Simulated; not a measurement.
## BaSi₂: frozen-core PAW against all-electron methods

```yaml
crystal:
  lattice:
    - [4.04700, 0.00000, 0.00000]
    - [-2.02350, 3.50480, 0.00000]
    - [0.00000, 0.00000, 5.38330]
  atoms:
    - { symbol: Ba, position: [0.00000, 0.00000, 0.00000] }
    - { symbol: Si, position: [0.33333, 0.66667, 0.43200] }
    - { symbol: Si, position: [0.66667, 0.33333, 0.56800] }
```

Atom numbers follow the list: Ba1, Si2, Si3.

The geometry is COD entry 1527353, unchecked; take it as a test cell. The listed cell was then made from it by scaling, straining or moving an atom.

Spin–orbit coupling is left out, though it moves levels of the heavy atoms by tenths of an eV or more.

Levels of theory: DFT, LDA, PAW with the program's default frozen-core files, scalar-relativistic; DFT, LDA, all-electron LAPW, scalar-relativistic.

For PAW: a Γ-centred 12×12×8 k mesh, Fermi–Dirac smearing of 0.08 eV, cutoff 420 eV, no spin polarisation; the PAW files were made with PBE, and the program remakes their frozen cores for this functional. LAPW targets a basis error of 1 meV/atom. The runs share mesh, smearing and spin set-up. Plane-wave (PAW) pressures include the program's estimate of the Pulay term.

Stress and pressure are positive in compression.

PAW results:

```tsv
quantity	PAW
pressure (GPa)	-3.03
stress xx (GPa)	-2.75
stress zz (GPa)	-3.60
force on Si2, z (eV/Å)	0.113
```

Q: What does all-electron LAPW give for the same quantities?

A: 
```json
{"quantity": "pressure (GPa)", "LAPW": "-3.04"}
{"quantity": "stress xx (GPa)", "LAPW": "-2.75"}
{"quantity": "stress zz (GPa)", "LAPW": "-3.61"}
{"quantity": "force on Si2, z (eV/Å)", "LAPW": "0.112"}
```

Cost: of two timed runs behind this (inputs of 3 atoms), the shorter took 10 s of wall time and the longer 54 s, on one thread of Arm Neoverse V1. Launch command: `dft run input.yaml --threads 1 --pin off --max-ram 4096MiB --backend cpu --events-out ev --progress --plain --runs-dir out`. The hosts were shared, and the program was a development build.
